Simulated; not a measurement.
All numbers below come from DFT PBEsol, scalar-relativistic, plane waves, PAW.

Settings: cutoff 420 eV, Γ-centred mesh 10×10×10 on the computed 2-atom cell, Gaussian smearing of 0.10 eV; no spin polarisation.

Structure with the computed forces (eV/Å) in the last three columns:

```xyz
2
Lattice="3.4353 0.1013 -0.0037 0.1013 3.4572 -0.0881 -0.0039 -0.0927 3.5320" Properties=species:S:1:pos:R:3:forces:R:3 pbc="T T T" pressure_GPa=-1.09
Li    0.0304   -0.0327   -0.0377   -0.1380    0.1630    0.1660
Mg    1.7360    1.7657    1.7578    0.1380   -0.1630   -0.1660
```

Stress tensor (GPa, compression positive):

```
-0.93 -1.58 -0.15
-1.58 -1.24  1.72
-0.15  1.72 -1.09
```

Cost: the PBEsol single point behind this (2 atoms in its input) took 6 s of wall time on one thread (processor not recorded). The program was a development build.
